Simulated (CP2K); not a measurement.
# EuMn2P2 (P-3m1) in CP2K: a series of runs

Aim: see how the results for EuMn2P2 move with the level of theory and the settings. Levels: PBEsol, r2SCAN. Tasks: band structure.

Program: CP2K 2026.2. These are calculated values, not measurements. Logs are shortened: lines on timing, memory, paths and dates and some standing lists are left out, and cuts for length are marked.

**The experiment to reproduce.**

“Magnetic phase crossover in strongly correlated EuMn2P2”, 2022, arxiv:2209.01707 reports, for a bulk crystal of EuMn2P2: band gap 0.2 eV (from transport).

The results are compared with them further down.

## Step 1: The structure

Symmetry: P-3m1, No. 164, trigonal system. The conventional cell has a = 4.143 Å, b = 4.143 Å, c = 7.034 Å, α = 90.00°, β = 90.00°, γ = 120.00°. Eu (site symmetry -3m) is surrounded by 6 P at 3.01 Å. Mn (site symmetry 3m) has 4 P at 2.53 to 2.54 Å as nearest neighbours. P (site symmetry 3m) has 4 Mn at 2.53 to 2.54 Å as nearest neighbours.

## Step 2: Band structure, PBEsol, collinear spin, ferromagnetic start

The input, eumn2p2_bands.inp:

```
&GLOBAL
  PROJECT eumn2p2_bands
  RUN_TYPE ENERGY_FORCE
  PRINT_LEVEL LOW
&END GLOBAL
&FORCE_EVAL
  METHOD QS
  STRESS_TENSOR ANALYTICAL
  &DFT
    BASIS_SET_FILE_NAME BASIS_MOLOPT_UCL
    BASIS_SET_FILE_NAME BASIS_MOLOPT
    BASIS_SET_FILE_NAME BASIS_MOLOPT_UZH
    POTENTIAL_FILE_NAME GTH_POTENTIALS
    UKS T
    MULTIPLICITY 16
    &MGRID
      CUTOFF 500
      REL_CUTOFF 60
      NGRIDS 5
    &END MGRID
    &QS
      METHOD GPW
      EPS_DEFAULT 1.0E-9
    &END QS
    &KPOINTS
      SCHEME MONKHORST-PACK 8 8 4
      GAMMA_CENTERED T
      SYMMETRY T
      SYMMETRY_BACKEND SPGLIB
    &END KPOINTS
    &SCF
      SCF_GUESS ATOMIC
      EPS_SCF 1.0E-6
      MAX_SCF 150
      ADDED_MOS 27 42
      CHOLESKY OFF
      EPS_EIGVAL 1.0E-7
      &DIAGONALIZATION ON
        ALGORITHM STANDARD
      &END DIAGONALIZATION
      &MIXING ON
        METHOD PULAY_MIXING
        ALPHA 0.4
        BETA 1.5
        NBUFFER 6
      &END MIXING
      &SMEAR ON
        METHOD FERMI_DIRAC
        ELECTRONIC_TEMPERATURE [K] 300.557
      &END SMEAR
    &END SCF
    &XC
      &XC_FUNCTIONAL
        &PBE
          PARAMETRIZATION PBESOL
        &END PBE
      &END XC_FUNCTIONAL
    &END XC
    &PRINT
      &KPOINTS ON
      &END KPOINTS
      &MULLIKEN ON
      &END MULLIKEN
      &MO ON
        ENERGIES T
        OCCUPATION_NUMBERS T
        &EACH
          QS_SCF 0
        &END EACH
        ADD_LAST NUMERIC
      &END MO
      &LOWDIN ON
      &END LOWDIN
      &HIRSHFELD ON
        SHAPE_FUNCTION DENSITY
      &END HIRSHFELD
      &BAND_STRUCTURE
        FILE_NAME bands.bs
        ADDED_MOS 6
        &KPOINT_SET
          UNITS B_VECTOR
          NPOINTS 10
          SPECIAL_POINT GAMMA 0.00000000 0.00000000 0.00000000
          SPECIAL_POINT M 0.50000000 0.00000000 0.00000000
          SPECIAL_POINT K 0.33333333 0.33333333 0.00000000
          SPECIAL_POINT GAMMA 0.00000000 0.00000000 0.00000000
          SPECIAL_POINT A 0.00000000 0.00000000 0.50000000
          SPECIAL_POINT L 0.50000000 0.00000000 0.50000000
          SPECIAL_POINT H 0.33333333 0.33333333 0.50000000
          SPECIAL_POINT A 0.00000000 0.00000000 0.50000000
        &END KPOINT_SET
        &KPOINT_SET
          UNITS B_VECTOR
          NPOINTS 10
          SPECIAL_POINT L 0.50000000 0.00000000 0.50000000
          SPECIAL_POINT M 0.50000000 0.00000000 0.00000000
        &END KPOINT_SET
        &KPOINT_SET
          UNITS B_VECTOR
          NPOINTS 10
          SPECIAL_POINT K 0.33333333 0.33333333 0.00000000
          SPECIAL_POINT H 0.33333333 0.33333333 0.50000000
        &END KPOINT_SET
      &END BAND_STRUCTURE
    &END PRINT
  &END DFT
  &SUBSYS
    &CELL
      A 4.1430000000 0.0000000000 0.0000000000
      B -2.0715000000 3.5879432479 0.0000000000
      C 0.0000000000 0.0000000000 7.0340000000
      PERIODIC XYZ
    &END CELL
    &COORD
      SCALED
      Eu  0.0000000000 0.0000000000 0.0000000000
      Mn  0.6666666667 0.3333333333 0.3800000000
      Mn  0.3333333333 0.6666666667 0.6200000000
      P   0.6666666667 0.3333333333 0.7400000000
      P   0.3333333333 0.6666666667 0.2600000000
    &END COORD
    &KIND Eu
      BASIS_SET DZVP-MOLOPT-SR-GTH-q17
      POTENTIAL GTH-PBE-q17
      MAGNETIZATION 7.0
    &END KIND
    &KIND Mn
      BASIS_SET DZVP-MOLOPT-SR-GTH-q15
      POTENTIAL GTH-PBE-q15
      MAGNETIZATION 4.0
    &END KIND
    &KIND P
      BASIS_SET DZVP-MOLOPT-PBE-GTH-q5
      POTENTIAL GTH-PBE-q5
      POTENTIAL_FILE_NAME POTENTIAL_UZH
    &END KIND
    &PRINT
      &ATOMIC_COORDINATES ON
      &END ATOMIC_COORDINATES
      &CELL ON
      &END CELL
    &END PRINT
  &END SUBSYS
  &PRINT
    &FORCES ON
    &END FORCES
    &STRESS_TENSOR ON
    &END STRESS_TENSOR
  &END PRINT
&END FORCE_EVAL
```

Potentials or basis: GTH_POTENTIALS Eu GTH-PBE-q17, Mn GTH-PBE-q15; POTENTIAL_UZH P GTH-PBE-q5; DZVP-MOLOPT-SR-GTH, DZVP-MOLOPT-PBE-GTH basis.

Run with:

```bash
OMP_NUM_THREADS=1 mpirun -n 4 cp2k.psmp -i eumn2p2_bands.inp -o eumn2p2_bands.out
```

eumn2p2_bands.out:

```text

 CP2K| version string:                                       CP2K version 2026.2
 CP2K| Input file name                                         eumn2p2_bands.inp

 GLOBAL| Force Environment number                                              1
 GLOBAL| Basis set file name                                    BASIS_MOLOPT_UCL
 GLOBAL| Potential file name                                      GTH_POTENTIALS
 GLOBAL| MM Potential file name                                     MM_POTENTIAL
 GLOBAL| Coordinate file name                                      __STD_INPUT__
 GLOBAL| Method name                                                        CP2K
 GLOBAL| Project name                                              eumn2p2_bands
 GLOBAL| Run type                                                   ENERGY_FORCE
 GLOBAL| FFT library                                                       FFTW3
 GLOBAL| Diagonalization library                                       ScaLAPACK
 GLOBAL| Cholesky decomposition library                                ScaLAPACK
 GLOBAL| DGEMM library                                                      BLAS
 GLOBAL| Direct generalized diagonalization requested                          F
 GLOBAL| Matrix multiplication library                                 ScaLAPACK
 GLOBAL| Global print level                                                  LOW
 GLOBAL| Total number of message passing processes                             4
 GLOBAL| Number of threads for this process                                    1
 GLOBAL| CPU model name                                 Intel(R) Xeon(R) 6975P-C

 CELL| Volume [angstrom^3]:                                           104.559347
 CELL| Vector a [angstrom]:       4.143     0.000     0.000   |a| =     4.143000
 CELL| Vector b [angstrom]:      -2.071     3.588     0.000   |b| =     4.143000
 CELL| Vector c [angstrom]:       0.000     0.000     7.034   |c| =     7.034000
 CELL| Angle (b,c), alpha [degree]:                                    90.000000
 CELL| Angle (a,c), beta  [degree]:                                    90.000000
 CELL| Angle (a,b), gamma [degree]:                                   120.000000
 CELL| Numerically orthorhombic:                                              NO
 CELL| Periodicity                                                           XYZ

 CELL_REF| Volume [angstrom^3]:                                       104.559347
 CELL_REF| Vector a [angstrom     4.143     0.000     0.000   |a| =     4.143000
 CELL_REF| Vector b [angstrom    -2.071     3.588     0.000   |b| =     4.143000
 CELL_REF| Vector c [angstrom     0.000     0.000     7.034   |c| =     7.034000
 CELL_REF| Angle (b,c), alpha [degree]:                                90.000000
 CELL_REF| Angle (a,c), beta  [degree]:                                90.000000
 CELL_REF| Angle (a,b), gamma [degree]:                               120.000000
 CELL_REF| Numerically orthorhombic:                                          NO
 CELL_REF| Periodicity                                                       XYZ

 GENERATE|  Preliminary Number of Bonds generated:                             0
 GENERATE|  Achieved consistency in connectivity generation.

 *******************************************************************************
 *******************************************************************************
 **            Copyright (C) by CP2K developers group (2000-2026)             **
 *******************************************************************************

 TOTAL NUMBERS AND MAXIMUM NUMBERS

  Total number of            - Atomic kinds:                                   3
                             - Atoms:                                          5
                             - Shell sets:                                     5
                             - Shells:                                        36
                             - Primitive Cartesian functions:                 27
[... 36 lines left out ...]
       5     P        3         2.704842     2.814323    -0.519166    -0.109481
 # Total charge and spin       36.347419    20.652581    -0.000000    15.694837

 !-----------------------------------------------------------------------------!

 !-----------------------------------------------------------------------------!
                           Hirshfeld Charges

  #Atom  Element  Kind  Ref Charge     Population       Spin moment  Net charge
      1       Eu     1      17.000   11.969   4.810            7.159      0.221
      2       Mn     2      15.000    9.517   5.421            4.096      0.062
      3       Mn     2      15.000    9.517   5.421            4.096      0.062
      4       P      3       5.000    2.672   2.501            0.171     -0.173
      5       P      3       5.000    2.672   2.501            0.171     -0.173

  Total Charge                                                           -0.000
 !-----------------------------------------------------------------------------!

 LOWDIN POPULATION ANALYSIS

 #  Atom  Element  Kind  Atomic population (alpha,beta) Net charge  Spin moment
       1     Eu       1        12.890131     5.603117    -1.493248     7.287015
       2     Mn       2         9.555438     5.349413     0.095149     4.206026
       3     Mn       2         9.555438     5.349413     0.095149     4.206025
       4     P        3         2.173205     2.175320     0.651475    -0.002114
       5     P        3         2.173206     2.175319     0.651475    -0.002114
 # Total charge and spin       36.347419    20.652581    -0.000000    15.694837

 KPOINTS| Band Structure Calculation
 KPOINTS| Number of k-point sets                                               3
 KPOINTS| Number of added MOs/bands                                            6
 KPOINTS| Number of k-points in set    1                                      71
 KPOINTS| In units of b-vector [2pi/Bohr]
 KPOINTS| Special point     1       GAMMA     0.000000     0.000000     0.000000
 KPOINTS| Special point     2           M     0.500000     0.000000     0.000000
 KPOINTS| Special point     3           K     0.333333     0.333333     0.000000
 KPOINTS| Special point     4       GAMMA     0.000000     0.000000     0.000000
 KPOINTS| Special point     5           A     0.000000     0.000000     0.500000
 KPOINTS| Special point     6           L     0.500000     0.000000     0.500000
 KPOINTS| Special point     7           H     0.333333     0.333333     0.500000
 KPOINTS| Special point     8           A     0.000000     0.000000     0.500000
 KPOINTS| Number of k-points in set    2                                      11
 KPOINTS| In units of b-vector [2pi/Bohr]
 KPOINTS| Special point     1           L     0.500000     0.000000     0.500000
 KPOINTS| Special point     2           M     0.500000     0.000000     0.000000
 KPOINTS| Number of k-points in set    3                                      11
 KPOINTS| In units of b-vector [2pi/Bohr]
 KPOINTS| Special point     1           K     0.333333     0.333333     0.000000
 KPOINTS| Special point     2           H     0.333333     0.333333     0.500000

 ENERGY| Total FORCE_EVAL ( QS ) energy [hartree]           -314.046995463700625

 FORCES| Atomic forces [hartree/bohr]
 FORCES|   Atom     x               y               z               |f|
 FORCES|      1 -8.48047369E-11  3.53901156E-10 -2.91338661E-08   2.91361389E-08
 FORCES|      2  1.32899905E-07 -8.14132930E-08 -4.79809635E-03   4.79809635E-03
 FORCES|      3 -1.32800141E-07  8.16639075E-08  4.79811957E-03   4.79811958E-03
 FORCES|      4  1.86461496E-07 -1.08705851E-07 -1.50569272E-02   1.50569272E-02
 FORCES|      5 -1.86475591E-07  1.08101209E-07  1.50569330E-02   1.50569330E-02
 FORCES| Sum     8.63972735E-13 -1.26010552E-13 -8.34722118E-11
 FORCES| Total atomic force                                       8.34767780E-11

 STRESS| Analytical stress tensor [bar]
 STRESS|                        x                   y                   z
 STRESS|      x       -4.86664104791E+04   6.37641746235E+00   2.77839348318E-01
 STRESS|      y        6.37641746235E+00  -4.86591044041E+04  -1.94741753346E-01
 STRESS|      z        2.77839348318E-01  -1.94741753346E-01  -4.63157790738E+04
 STRESS| 1/3 Trace                                            -4.78804313190E+04
 STRESS| Determinant                                          -1.09678724781E+14

 STRESS| Eigenvectors and eigenvalues of the analytical stress tensor [bar]
 STRESS|                        1                   2                   3
 STRESS| Eigenvalues  -4.86701061895E+04  -4.86554087426E+04  -4.63157790249E+04
 STRESS|      x           0.865187793198      0.501447971962      0.000117973186
 STRESS|      y          -0.501447965283      0.865187801151     -0.000082783854
 STRESS|      z          -0.000143580757      0.000012466166      0.999999989615
```

Run time: 3.6 min. Hardware: 4 MPI ranks of Intel Xeon 6975P-C (Granite Rapids), shared host.

What came out:

```
Free energy            : -8545.6533 eV
Pressure               : -4.8 GPa
Largest force          : 0.774 eV/Å
Band gap on the k mesh : none (metal or under the smearing width)
Net moment             : 15.69 μB per cell
Absolute moment        : 15.95 μB per cell
Site moments           : Eu +7.23; Mn +4.34; P -0.11 μB
Mulliken charges       : Eu +0.28; Mn +0.38; P -0.52 e
Hirshfeld charges      : Eu +0.22; Mn +0.06; P -0.17 e
```

Forces on the atoms (eV/Å):
```
Eu   0.000  0.000  0.000
Mn   0.000  0.000 -0.247
Mn   0.000  0.000  0.247
P    0.000  0.000 -0.774
P    0.000  0.000  0.774
```

Stress tensor (GPa, compression positive):
```
-4.87  0.00  0.00
 0.00 -4.87  0.00
 0.00  0.00 -4.63
```

Levels at the corners of the path, in eV from the Fermi level:
Spin up:
```tsv
point	band 35	band 36	band 37	band 38	band 39	band 40
Γ	0.97	1.18	1.18	1.33	2.06	2.67
M	-0.56	-0.52	-0.39	1.72	3.79	3.90
K	-0.64	-0.64	-0.29	3.40	3.68	3.68
Γ	0.97	1.18	1.18	1.33	2.06	2.67
A	-0.24	0.58	0.58	1.97	2.75	2.75
L	-0.66	0.11	0.36	1.21	3.02	3.44
H	-0.65	-0.57	-0.57	2.76	2.76	3.90
A	-0.24	0.58	0.58	1.97	2.75	2.75
L	-0.66	0.11	0.36	1.21	3.02	3.44
M	-0.56	-0.52	-0.39	1.72	3.79	3.90
K	-0.64	-0.64	-0.29	3.40	3.68	3.68
H	-0.65	-0.57	-0.57	2.76	2.76	3.90
```
Spin down:
| point | band 19 | band 20 | band 21 | band 22 | band 23 | band 24 |
| --- | --- | --- | --- | --- | --- | --- |
| Γ | -2.33 | -2.18 | 0.11 | 0.11 | 1.16 | 1.59 |
| M | -2.37 | -2.11 | -0.61 | 0.25 | 0.33 | 0.86 |
| K | -2.35 | -2.35 | -0.33 | 0.21 | 0.64 | 0.64 |
| Γ | -2.33 | -2.18 | 0.11 | 0.11 | 1.16 | 1.59 |
| A | -2.12 | -2.12 | 0.38 | 0.38 | 1.16 | 1.16 |
| L | -2.25 | -2.16 | 0.04 | 0.13 | 0.14 | 0.63 |
| H | -2.48 | -2.48 | -0.21 | 0.32 | 0.39 | 0.39 |
| A | -2.12 | -2.12 | 0.38 | 0.38 | 1.16 | 1.16 |
| L | -2.25 | -2.16 | 0.04 | 0.13 | 0.14 | 0.63 |
| M | -2.37 | -2.11 | -0.61 | 0.25 | 0.33 | 0.86 |
| K | -2.35 | -2.35 | -0.33 | 0.21 | 0.64 | 0.64 |
| H | -2.48 | -2.48 | -0.21 | 0.32 | 0.39 | 0.39 |

Caveat: Mulliken charges move with the basis; the potentials were made for another functional, which shifts forces and pressure; spin-orbit coupling is left out, which moves the levels of the heavy elements; the basis of atomic orbitals isn't converged, which shifts pressures, moduli and gaps; without U or exact exchange the f levels are misplaced, which can shift volumes; only a ferromagnetic start was run, and an antiferromagnetic order may lie lower in energy. The state reached can hang on the start; a lower one may exist.

(Continued in part 2 of 2.)
